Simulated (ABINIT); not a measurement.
The system is TiP.

```
CELL_PARAMETERS angstrom
4.23391 0.00000 0.00000
-2.11696 3.66667 0.00000
0.00000 0.00000 4.87092
ATOMIC_POSITIONS crystal
Ti 0.33333 0.66667 0.25000
Ti 0.66667 0.33333 0.75000
P 0.66667 0.33333 0.25000
P 0.33333 0.66667 0.75000
```

The cell comes from a database or a generator and needn't be the stable form of this composition.

Base run:

```yaml
Program: ABINIT 10.8.3 (patched build)
Functional: LDA
Potentials_or_basis: JTH PAW LDA v2.0
Cutoff: 544 eV
k_mesh: 7 × 7 × 6
Occupations: fermi-dirac, width 0.05 eV
Spin: no spin polarisation
```

Its results: band gap on the k mesh none (metal or under the smearing width); pressure -6.0 GPa.

Question: The run is repeated on the same cell with these changes: functional from LDA to PBEsol; potentials or basis from JTH PAW LDA v2.0 to PseudoDojo NC SR PBEsol v0.4.1 standard; cutoff from 544 eV to 1143 eV. What comes out?

Answer: Band gap on the k mesh none (metal or under the smearing width); pressure -3.6 GPa.

Wall-clock times with 4 atoms in the input: LDA band structure, 2.8 min; PBEsol band structure, 13 min. They ran on one thread of Arm Neoverse V2. Launch command: `abinit run.abi > log 2>&1`. This isn't a like-for-like benchmark. The hosts were shared with other jobs, which can slow a run.
